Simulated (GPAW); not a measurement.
Runs of GPAW 26.7.0 on InPd. Symmetry: Pm-3m, No. 221, cubic system. Conventional cell: a = 3.272 Å, b = 3.272 Å, c = 3.272 Å, α = 90.00°, β = 90.00°, γ = 90.00°. In (site symmetry m-3m) is surrounded by 8 Pd at 2.83 Å. Pd (site symmetry m-3m) has 8 In at 2.83 Å as nearest neighbours. The cell comes from a database or a generator and needn't be the stable form of this composition.

```csv
task,level,potentials or basis,spin,cell,k mesh,optimizer,fmax,max steps,convergence,band path,gap on the mesh (eV),pressure (GPa),relaxed volume (Å³/atom)
relaxation of cell and atoms,revPBE+D3(BJ),"the program's PAW data sets (release 1.2.1) made for this functional, pw",off,relaxed,8 × 8 × 8,FIRE,0.01 eV/Å,60,density=1e-05 forces=0.0001,-,none,0.1,(a)
band structure,r2SCAN,"GPAW PAW data sets (gpaw-data 1.2.1), pw","SOC, no magnetisation",as given,7 × 7 × 7,-,-,-,-,"GXMGRX,MR",-,-0.2,-
relaxation of cell and atoms,revPBE+D4,"the program's PAW data sets (release 1.2.1) made for this functional, pw",off,relaxed,8 × 8 × 8,FIRE,0.02 eV/Å,100,density=1e-05 forces=0.0001,-,none,0.0,17.39
relaxation of cell and atoms,RPBE+D3(BJ),"the program's PAW data sets (release 1.2.1) made for this functional, pw",off,relaxed,8 × 8 × 8,LBFGS,0.02 eV/Å,100,density=1e-05 forces=0.0001,-,none,-0.1,(b)
relaxation of cell and atoms,RPBE+D4,"the program's PAW data sets (release 1.2.1) made for this functional, pw",off,relaxed,8 × 8 × 8,BFGS,0.05 eV/Å,40,density=1e-05 forces=0.0001,-,none,0.0,17.42
band structure,LDA,"the program's PAW data sets (release 1.2.1) made for this functional, other valence, pw",off,as given,7 × 7 × 7,-,-,-,-,"GXMGRX,MR",-,-7.9,-
```

Alike in all rows: cutoff (eV) 600; smearing fermi-dirac 0.05 eV.

Question: Fill in the values left out.

Answer: (a) 16.99; (b) 14.80.

Caveats: the real-space grid changes only in steps as the cell moves (some runs); pairwise dispersion overbinds metals, which lowers pressure and volume (some runs); spin-orbit coupling was added after a scalar SCF, so levels and gaps hold it while energy, forces, pressure and moments don't (some runs); this program's spin-orbit splittings come out too wide for heavy elements (some runs); the PAW data sets were made with another functional, which shifts forces and pressure a little (some runs); the volume moved by over 15 % at a fixed basis, so the end points are rough (some runs); spin-orbit coupling is left out, which moves the levels of the heavy elements (some runs).

A k mesh can miss the band edges, and rows without SOC leave out spin-orbit coupling on In, Pd.

A gap of «none» marks a metal or a gap under the smearing width.

The runs don't all hold the same shells in valence.

Wall-clock times with 2 atoms in the input: LDA band structure, 31 s; revPBE+D4 cell relaxation, 49 s; RPBE+D4 cell relaxation, 58 s; r2SCAN band structure, 72 s; RPBE+D3(BJ) cell relaxation, 2 min; revPBE+D3(BJ) cell relaxation, 2.2 min. They ran on one thread of Intel Xeon Platinum 8259CL (Skylake/Cascade Lake) or Intel Xeon Platinum 8375C (Ice Lake). This isn't a like-for-like benchmark. The hosts were shared with other jobs.
